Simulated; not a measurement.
# Light or heavy electrons for an n-channel?

Plane-wave DFT, r2SCAN, scalar-relativistic PAW potentials, cutoff 500 eV, no spin-orbit coupling; no spin polarisation. Relaxed crystals whose conduction band edge is a single valley at Γ; masses by central differences along the Cartesian axes of the standard setting.

```tsv
crystal	gap (eV)	gap kind	m_x	m_y	m_z (mₑ)
Ga₂S₃ (Cc)	2.33	indirect	0.324	0.324	0.217
HgS (P3_221)	1.90	indirect	0.919	0.919	0.379
KZnAs (P6_3/mmc)	0.84	direct	0.063	0.063	0.33
GaAs (F-43m)	0.96	direct	0.052	0.052	0.052
GaP (P6_3mc)	1.74	direct	0.134	0.134	1.12
```

Q: Take a film 3 nm thick, normal along z, current along x, at 300 K. Work out the injection velocity, the density-of-states capacitance and the confinement shift.

A: For a non-degenerate gas v_T = √(2k_BT/πm_x) = 5.38×10⁶ cm/s ÷ √(m_x/mₑ); one valley with both spins has C_Q = e²√(m_x m_y)/πħ² = 66.9 μF/cm² × √(m_x m_y)/mₑ; hard walls lift the first subband by ħ²π²/(2m_z t²) = 376 meV nm² ÷ (t² m_z/mₑ).
| crystal | v_T (10⁷ cm/s) | C_Q (μF/cm²) | shift (meV) |
| --- | --- | --- | --- |
| Ga₂S₃ (Cc) | 0.95 | 21.7 | 193 |
| HgS (P3_221) | 0.56 | 61.5 | 110 |
| KZnAs (P6_3/mmc) | 2.14 | 4.2 | 127 |
| GaAs (F-43m) | 2.36 | 3.5 | 803 |
| GaP (P6_3mc) | 1.47 | 9.0 | 37 |

Q: With a gate oxide of 1 nm equivalent thickness (3.45 μF/cm²), which gives the most current per gate overdrive in the ballistic limit?

A: The gate capacitance is the series value C_G = 1/(1/C_ox + 1/C_Q), and the current goes as C_G v_T: GaAs (F-43m) 1.00, KZnAs (P6_3/mmc) 1.00, GaP (P6_3mc) 0.90, Ga₂S₃ (Cc) 0.69, HgS (P3_221) 0.45 (relative). For an isotropic mass C_G v_T peaks where C_Q = C_ox, at about 0.05 mₑ. This measure doesn't part those within 10 % of the top value: GaAs (F-43m), KZnAs (P6_3/mmc), GaP (P6_3mc). C_Q is the degenerate value and v_T the non-degenerate one; at high drain bias only forward-going states fill, which halves C_Q, while degeneracy raises the velocity, so values within about 10 % of each other aren't ranked. Scattering and the charge centroid are left out, and so are side valleys, which confinement lifts less and can make the lowest. Compounds of alkali metals are ruled out in practice, since their ions drift in the gate field. Where the shift is over a third of the gap (GaAs (F-43m)) the band isn't parabolic that far up, so the true shift is smaller and the mass larger. Semilocal functionals give gaps too small and so, as a rule, masses too light.

Cost: about 43 core-minutes for the runs cited, on Arm Neoverse V1, Intel Xeon Platinum 8488C (Sapphire Rapids) (shared hosts).